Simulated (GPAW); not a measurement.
Runs of GPAW 26.7.0 on Ir. It takes space group Fm-3m (No. 225, cubic). The conventional cell has a = 3.831 Å, b = 3.831 Å, c = 3.831 Å, α = 90.00°, β = 90.00°, γ = 90.00°. Ir (site symmetry m-3m) is surrounded by 12 Ir at 2.71 Å. 

```tsv
task	level	potentials or basis	cell	k mesh	cutoff (eV)	smearing	optimizer	fmax	max steps	convergence	band path	mesh quality	gap on the mesh (eV)	pressure (GPa)
relaxation of cell and atoms	PBE	GPAW PAW data sets (gpaw-data 1.2.1), pw	relaxed	12 × 12 × 12	600	fermi-dirac 0.05 eV	BFGS	0.02 eV/Å	60	density=1e-05 forces=0.0001	-	not flagged	none	-0.1
single point	PBE	GPAW PAW data sets (gpaw-data 1.2.1), pw	as given	12 × 12 × 12	600	gaussian 0.018 eV	-	-	-	-	-	not flagged	none	9.8
single point	PBE	GPAW PAW data sets (gpaw-data 1.2.1), pw	as given	12 × 12 × 12	600	gaussian 0.012 eV	-	-	-	-	-	not flagged	none	9.8
single point	RPBE	the program's PAW data sets (release 1.2.1) made for this functional, pw	as given	12 × 12 × 12	600	gaussian 0.02 eV	-	-	-	-	-	not flagged	none	14.7
band structure	revPBE	the program's PAW data sets (release 1.2.1) made for this functional, pw	as given	12 × 12 × 12	600	fermi-dirac 0.05 eV	-	-	-	-	GXWKGLUWLK,UX	not flagged	-	(a)
G0W0 quasiparticle levels	LDA	the program's PAW data sets (release 1.2.1) made for this functional, pw	as given	6 × 6 × 6	400	fermi-dirac 0.05 eV	-	-	-	-	-	coarse	none	-
single point	PBE	GPAW PAW data sets (gpaw-data 1.2.1), pw	as given	12 × 12 × 12	600	gaussian 0.028 eV	-	-	-	-	-	not flagged	none	9.8
```

Alike in all rows: no spin polarisation.

Problem. Estimate the missing entries.

Solution. (a) 13.4.

Caveats: some runs use coarse meshes; the real-space grid changes only in steps as the cell moves (some runs); G0W0 is unreliable with partly filled bands (some runs); the long-wavelength limit can be off by several per cent where d states take part (some runs).

A k mesh can miss the band edges, and the runs leave out spin-orbit coupling on Ir.

A gap of «none» marks a metal or a gap under the smearing width.

Not every run made on this cell is shown here.

Run times: 7 timed runs behind this took 8 s to 1.7 min of wall time each (median 11 s), on one thread of Arm Neoverse V2 or Intel Xeon Platinum 8488C (Sapphire Rapids). Among them: PBE single point (3 runs), 8 to 10 s each; RPBE single point, 11 s; revPBE band structure, 16 s; PBE cell relaxation, 23 s. Each time covers all that its run computed. The hosts were shared, so the times are rough.
